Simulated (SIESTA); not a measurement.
Runs of SIESTA 5.4.2 on SrTe. The structure is cubic, space group Pm-3m (No. 221). The conventional cell has a = 4.088 Å, b = 4.088 Å, c = 4.088 Å, α = 90.00°, β = 90.00°, γ = 90.00°. Te (site symmetry m-3m) is surrounded by 8 Sr at 3.54 Å. Around Sr (site symmetry m-3m) lie 8 Te at 3.54 Å. The cell comes from a database or a generator and needn't be the stable form of this composition.

```tsv
potentials or basis	gap on the mesh (eV)	pressure (GPa)
PseudoDojo 0.5 standard with PseudoDojo 0.4 standard (PBE files), DZP (energy shift 0.003 Ry; two zetas on semicore shells; d shell added on Sr)	0.82	0.1
SG15 1.2 (PBE files) or PseudoDojo by element, DZP (energy shift 0.003 Ry; two zetas on semicore shells; d shell added on Sr)	0.92	0.1
SPMS 1.0 (PBE files) or PseudoDojo by element, DZP (energy shift 0.003 Ry; two zetas on semicore shells; d shell added on Sr)	(a)	0.0
PseudoDojo 0.4 standard (PBE files), DZP (energy shift 0.003 Ry; two zetas on semicore shells; d shell added on Sr)	0.82	0.1
```

Alike in all rows: task relaxation of cell and atoms; level PBE; no spin polarisation; cell relaxed; k mesh 7 × 7 × 7; smearing fermi-dirac 0.05 eV; grid cutoff 500 Ry; energy shift 0.003 Ry.

**Question.** Fill in the values left out.

**Answer.** (a) 0.88.

Caveats: spin-orbit coupling is left out, which moves the levels of the heavy elements; an odd mesh through Γ misses points on the zone boundary, where band edges often lie; the basis of atomic orbitals isn't converged, which shifts pressures, moduli and gaps; the relaxation stopped at its first step, so nothing moved (some runs); short orbitals over semicore shells can move pressures by several GPa (some runs).

A k mesh can miss the band edges, and the runs leave out spin-orbit coupling on Sr, Te.

Run times: 4 timed runs behind this (PBE cell relaxation; inputs of 2 atoms) took 27 to 62 s of wall time each, on one thread of Arm Neoverse V2. Launch command of the longest: `siesta SrTe.fdf > SrTe.out 2>&1`. The hosts were shared with other jobs.
